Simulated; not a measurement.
A plane-wave DFT run (scalar-relativistic PAW potentials unless the input names others): input and command.

```yaml
crystal:
  lattice:
    - [3.7813596, 3.7813596, 3.7813596]
    - [-3.7813596, -3.7813596, 3.7813596]
    - [3.7813596, -3.7813596, -3.7813596]
  atoms:
    - { symbol: P, position: [0.7492098422, 0.2496566861, 0.7498164847], spin: 0.2 }
    - { symbol: Si, position: [0.0003138595, 0.0021756552, 0.7498619458] }
    - { symbol: Si, position: [0.7492666044, 0.5005428378, 0.5020077437] }
    - { symbol: Si, position: [0.0003124053, 0.2496808372, 0.5020942158] }
    - { symbol: Si, position: [0.2507018682, -0.0013819626, 0.498754765] }
    - { symbol: Si, position: [0.2492017519, 0.7496503879, 0.7498174096] }
    - { symbol: Si, position: [0.5017750467, 0.5007388199, 0.7498037983] }
    - { symbol: Si, position: [0.7492096099, 0.0019324283, 0.0005157502] }
    - { symbol: Si, position: [0.7492914403, 0.7497127298, 0.2498435695] }
    - { symbol: Si, position: [-0.0029597753, 0.4974127036, 0.2483521547] }
    - { symbol: Si, position: [0.2492924007, 0.2496975961, 0.2499471516] }
    - { symbol: Si, position: [0.4984647409, -0.0012682557, 0.2511486093] }
    - { symbol: Si, position: [0.4983880377, 0.7510833732, 0.4987309441] }
    - { symbol: Si, position: [-0.0029899278, 0.7483579975, -0.0026246571] }
    - { symbol: Si, position: [0.2477823986, 0.497119408, -0.0027114213] }
    - { symbol: Si, position: [0.5016269024, 0.249649614, 0.0005938057] }
    - { symbol: Si, position: [0.5010607507, 0.2496678618, 0.7495874179], spin: 0.2 }
    - { symbol: Si, position: [0.7492913951, 0.0015651672, 0.7496163537], spin: 0.2 }
    - { symbol: Si, position: [0.4995763137, 0.5011409909, 0.4999844222] }
    - { symbol: Si, position: [0.7493807538, 0.2496570704, 0.501668201], spin: 0.2 }
    - { symbol: Si, position: [0.0007717422, -6.14238e-05, 0.5000308253] }
    - { symbol: Si, position: [-0.0010518047, 0.7508665612, 0.7496316171] }
    - { symbol: Si, position: [0.2504996558, 0.4994423054, 0.7497392312] }
    - { symbol: Si, position: [0.4994946914, -0.0001207032, 0.001066228] }
    - { symbol: Si, position: [0.4977463103, 0.7483719514, 0.2483815926] }
    - { symbol: Si, position: [0.7493370681, 0.4994534494, 0.2508469712] }
    - { symbol: Si, position: [-0.0010478202, 0.2496351168, 0.2508038045] }
    - { symbol: Si, position: [0.2482412685, -0.0017100936, 0.248588025] }
    - { symbol: Si, position: [0.2482349079, 0.7484874814, 0.498469819] }
    - { symbol: Si, position: [0.749425865, 0.7509328502, -0.0003506194] }
    - { symbol: Si, position: [-0.0025046833, 0.4979196124, -0.0021356285], spin: 0.2 }
    - { symbol: Si, position: [0.2505485452, 0.249658966, -0.0002797947] }
  host:
    lattice:
      - [0.0, 2.7009711439, 2.7009711439]
      - [2.7009711439, 0.0, 2.7009711439]
      - [2.7009711439, 2.7009711439, 0.0]
    atoms:
      - { symbol: Si, position: [0.75, 0.75, 0.75] }
      - { symbol: Si, position: [0.5, 0.5, 0.5] }
basis:
  ecutwfc: 420
  xc_grid: 2
kpoints:
  mp_grid: { grid: [3, 3, 3], shift: [0.0, 0.0, 0.0] }
hamiltonian:
  xc: lda
scf:
  occupations: { method: gaussian, width: 0.02 }
  max_iter: 100
output:
  forces: true
  eigenvalues: true
magnetization:
  spin_polarized: true
```

```bash
dft run input.yaml --threads 4 --pin off --max-ram 8192MiB --backend cpu --events-out ev --progress --plain --runs-dir out
```

Abridged log:
```
Pseudopotentials: kind: paw
Pseudopotential: P, paw, valence charge 5, recommended cutoff 420 eV (normal)
Pseudopotential: Si, paw, valence charge 4, recommended cutoff 420 eV (normal)
Functional definition: SPW92
Crystal: 32 atoms, lattice volume = 216.274 Å³
Basis set: ecut = 420 eV, 4189 PW (Γ), exchange–correlation on 90×90×90 points (8 copies of the dense FFT grid, shifted against one another)
Bands: 97, of which v1, the nominal top of the filled ones, is band 65 counted from 1 (64 counted from 0)
Symmetry: 1 space group operations
Space group: P1 (ITA 1), of the structure as read, at distance tolerance 6.0e-5 Å
Magnetic group: BNS 1.1 (UNI 1), of the structure as read, at distance tolerance 6.0e-5 Å
k-points: 14 of 27 (time reversal used)
Initial density: superposition of atomic densities (chi_scale 0.1, normalization cell)
Starting moments: Σ|m| = 1 μB on 5 of 32 sites
Initial wavefunctions: pseudopotential atomic-orbital guess
Functional: x = slater, c = lda
SCF iter   1: F=—  HF=-19199.687245 eV  |F-HF|=—  |Δ(HF+E_count)|=         —  Δρ=6.66e-2 (↑6.65e-2 ↓6.66e-2) dr2=2.28e1  dr2_m=2.70e-2  M=0.181 μB ∫|m|=0.191 μB  β_m=0.30  ethr=3.10e-3  ⟨swp⟩=9.3  Hψ=16702  notcnv=0  defer=176
spin=Collinear: Resta preconditioning applied to the charge; magnetization (m = ρ↑ − ρ↓) channel mixes plain (no charge-response kernel on spin).
SCF iter   2: F=—  HF=-19189.126721 eV  |F-HF|=—  |Δ(HF+E_count)|=    1.06e1  Δρ=4.69e-2 (↑4.64e-2 ↓4.69e-2) dr2=1.11e1  dr2_m=1.37e-2  M=0.178 μB ∫|m|=0.181 μB  β_m=0.30  ethr=3.10e-3  ⟨swp⟩=3.4  Hψ=5171  notcnv=0  defer=700
SCF iter   3: F=—  HF=-19180.696403 eV  |F-HF|=—  |Δ(HF+E_count)|=    8.43e0  Δρ=5.63e-3 (↑5.32e-3 ↓5.63e-3) dr2=9.43e-2  dr2_m=7.67e-3  M=0.103 μB ∫|m|=0.111 μB  β_m=0.30  ethr=3.10e-3  ⟨swp⟩=2.5  Hψ=4082  notcnv=0  defer=700
SCF iter   4: F=—  HF=-19180.652622 eV  |F-HF|=—  |Δ(HF+E_count)|=   4.38e-2  Δρ=3.88e-3 (↑3.69e-3 ↓3.88e-3) dr2=4.06e-2  dr2_m=4.24e-3  M=0.092 μB ∫|m|=0.095 μB  β_m=0.30  ethr=7.31e-5  ⟨swp⟩=4.1  Hψ=4417  notcnv=0  defer=782
SCF iter   5: F=—  HF=-19180.620253 eV  |F-HF|=—  |Δ(HF+E_count)|=   3.24e-2  Δρ=1.31e-3 (↑1.31e-3 ↓1.10e-3) dr2=1.90e-3  dr2_m=2.36e-3  M=0.078 μB ∫|m|=0.080 μB  β_m=0.30  ethr=3.15e-5  ⟨swp⟩=3.2  Hψ=3714  notcnv=0  defer=782
SCF iter   6: F=—  HF=-19180.621097 eV  |F-HF|=—  |Δ(HF+E_count)|=   8.44e-4  Δρ=8.69e-4 (↑8.46e-4 ↓8.69e-4) dr2=2.05e-4  dr2_m=1.33e-3  M=0.064 μB ∫|m|=0.066 μB  β_m=0.30  ethr=1.47e-6  ⟨swp⟩=2.9  Hψ=3357  notcnv=0  defer=782
SCF iter   7: F=—  HF=-19180.621718 eV  |F-HF|=—  |Δ(HF+E_count)|=   6.22e-4  Δρ=6.38e-4 (↑6.13e-4 ↓6.38e-4) dr2=4.63e-5  dr2_m=7.59e-4  M=0.053 μB ∫|m|=0.053 μB  β_m=0.30  ethr=1.59e-7  ⟨swp⟩=2.7  Hψ=3508  notcnv=0  defer=782
Mixer restart at iter 7: flushing history
spin-set hold released at iteration 7 (site moments contracting): the magnetisation degrees of freedom join the quasi-Newton model from the next iteration; the mixer history was flushed
SCF iter   8: F=—  HF=-19180.622161 eV  |F-HF|=—  |Δ(HF+E_count)|=   4.42e-4  Δρ=4.77e-4 (↑4.69e-4 ↓4.77e-4) dr2=1.88e-5  dr2_m=4.35e-4  M=0.043 μB ∫|m|=0.043 μB  β_m=0.65  ethr=3.59e-8  ⟨swp⟩=2.5  Hψ=3588  notcnv=0  defer=782
SCF iter   9: F=—  HF=-19180.622635 eV  |F-HF|=—  |Δ(HF+E_count)|=   4.74e-4  Δρ=3.85e-5 (↑3.66e-5 ↓3.85e-5) dr2=1.36e-6  dr2_m=2.71e-6  M=0.007 μB ∫|m|=0.007 μB  β_m=0.73  ethr=1.46e-8  ⟨swp⟩=3.2  Hψ=4930  notcnv=0  defer=782
SCF iter  10: F=—  HF=-19180.622637 eV  |F-HF|=—  |Δ(HF+E_count)|=   2.90e-6  Δρ=1.74e-5 (↑1.65e-5 ↓1.74e-5) dr2=7.45e-8  dr2_m=5.65e-7  M=0.003 μB ∫|m|=0.003 μB  β_m=0.86  ethr=7.75e-11  ⟨swp⟩=26.8  Hψ=27996  notcnv=0
SCF iter  11: F=—  HF=-19180.622638 eV  |F-HF|=—  |Δ(HF+E_count)|=   8.05e-7  Δρ=2.84e-6 (↑2.84e-6 ↓2.53e-6) dr2=9.03e-9  dr2_m=1.37e-8  M=0.000 μB ∫|m|=0.000 μB  β_m=0.93  ethr=5.77e-11  ⟨swp⟩=6.0  Hψ=8626  notcnv=0
SCF iter  12: F=—  HF=-19180.622638 eV  |F-HF|=—  |Δ(HF+E_count)|=   1.69e-8  Δρ=2.93e-7 (↑2.79e-7 ↓2.93e-7) dr2=7.91e-11  dr2_m=1.52e-10  M=0.000 μB ∫|m|=0.000 μB  β_m=0.97  ethr=7.00e-12  ⟨swp⟩=3.1  Hψ=6330  notcnv=0
SCF iter  13: F=-19180.622638 eV  HF=-19180.622638 eV  |F-HF|=1.09e-11  |Δ(HF+E_count)|=  1.49e-10  Δρ=3.40e-8 (↑3.40e-8 ↓3.09e-8) dr2=1.26e-11  dr2_m=1.22e-12  M=0.000 μB ∫|m|=0.000 μB  ethr=1.00e-12  ⟨swp⟩=2.0  Hψ=3742  notcnv=0
SCF 1 converged in 13 iterations: F = -19180.622638 eV  dr2 = 1.26e-11
WARN: the starting moments were not kept: the SCF closed with an absolute magnetisation of 5.5e-6 μB, where they sum to 1 μB in size (5 sites). That is at most 0.1 of that sum. Measured as dr2_m measures the in/out step, that magnetisation stands 8.7e-13 eV from none, at or under the dr2_threshold of 1.0e-7 eV: it is no larger than a step whose dr2_m would equal this threshold. The system may hold no moment; this SCF shows only that its start led to no more than that. To try another start: raise the starting moments (crystal.atoms[].spin, magnetization.per_species, magnetization.initial_magnet ...
SCF converged after 13 iterations
Magnetization: 0.0000 μB (64.5000 up, 64.5000 down)
Absolute magnetization: 0.0000 μB (∫|ρ↑−ρ↓|, with the PAW one-centre terms)
Spin contamination: 0.0000 ħ² per cell (⟨S²⟩ above its minimum at these occupations)
Per-site moments (μB) at R_I (Å): [(-8.13528161e-9, 0.67015533), (0.0, 0.67326735), (-1.67657978e-9, 0.67331160), (0.0, 0.67327772), (1.69333372e-9, 0.67331870), (1.27308631e-7, 0.67701718), (0.0, 0.67334034), (0.0, 0.67332169), (1.29286437e-7, 0.67706772), (0.0, 0.67332264), (1.23923648e-7, 0.67701511), (0.0, 0.67328090), (1.52650365e-9, 0.67328823), (0.0, 0.67328657), (0.0, 0.67327069), (0.0, 0.67333047), (-3.01937607e-8, 0.67022140), (-3.29256872e-8, 0.67015533), (3.84414144e-8, 0.67332500), (-3.35980318e-8, 0.67056957), (4.10874435e-8, 0.67330313), (4.01104192e-8, 0.67331160), (4.16732881e ...
Free energy (F): -19180.622638 eV
Harris-Foulkes:  -19180.622638 eV  (|F-HF|=1.09e-11)
Internal energy: -19180.620051 eV  (E = F + TS)
E sigma→0 (E₀):  -19180.621344 eV
Entropy (-TS):   -0.002588 eV (-0.081 meV/atom)
Fermi energy:    23.339665 eV
--- Forces (eV/Å), atoms counted from 1 ---
  atom   1  P      0.00448740    -0.05071346     0.06509704
  atom   2  Si    -0.15435359    -0.16730929    -0.78246094
  atom   3  Si     0.15245286     0.88316925    -0.17644157
  atom   4  Si    -0.84447810    -0.13033877    -0.13264000
  atom   5  Si     0.13173953    -0.78016654     0.12357011
  atom   6  Si    -0.00954043    -0.00914525    -0.03988606
  atom   7  Si     0.15697688     0.11983113    -0.79664059
  atom   8  Si    -0.18013619     0.85907482     0.16923974
  atom   9  Si     0.00345248    -0.03686127     0.00065926
  atom  10  Si    -0.15195623     0.16484490     0.86284583
  atom  11  Si     0.00842796    -0.03285210    -0.03911700
  atom  12  Si     0.16830987    -0.15691477     0.86772417
  atom  13  Si     0.80183163    -0.13792777     0.19229959
  atom  14  Si     0.81483436     0.16118622    -0.12127505
  atom  15  Si    -0.17219827    -0.76325950    -0.18336293
  atom  16  Si    -0.84587221     0.17349403     0.19980790
  atom  17  Si    -0.69965395    -0.69106707    -0.67865794
  atom  18  Si     0.66429410     0.67830026    -0.67583996
  atom  19  Si    -1.37818861    -0.23587361     0.24580021
  atom  20  Si    -0.60436932     0.60933931     0.63152060
  atom  21  Si     0.25122481     1.40098166     0.22213259
  atom  22  Si    -0.28506552    -0.23498638     1.37925908
  atom  23  Si     0.25959518     0.23479707     1.42599891
  atom  24  Si     0.23882723    -0.25143317    -1.38538488
  atom  25  Si    -0.26820091     1.41013343    -0.25921151
  atom  26  Si     0.22550813    -1.36963720    -0.24722206
  atom  27  Si     1.33505061    -0.23742880    -0.27088404
  atom  28  Si    -1.37008750     0.24927237    -0.21836574
  atom  29  Si    -0.17289058     0.21290575    -1.42361536
  atom  30  Si    -0.18093650    -1.42533101     0.20439654
  atom  31  Si     0.61353503    -0.65099636     0.63498689
  atom  32  Si     1.48738031     0.20491205     0.20566773
```

The run was meant for a cell not far from equilibrium. Find the fault.

The fault is a lattice far too small (lattice vectors times 0.700). Setting it back cures it. The run converged all the same, with an energy at zero smearing 12.9 eV/atom above the reference's, largest force 1.515 eV/Å, no gap on the mesh, so convergence alone doesn't show that an input is right. A reference run of the cell with lattice vectors 5.4019 5.4019 5.4019; -5.4019 -5.4019 5.4019; 5.4019 -5.4019 -5.4019 Å and the atoms in their places converged, and the end of its own relaxation has largest force 0.038 eV/Å, no gap on the mesh.

It took 95 s on 4 threads of Intel(R) Xeon(R) Processor @ 2.10GHz (Emerald Rapids), with other jobs on the host, peak memory 1 GiB.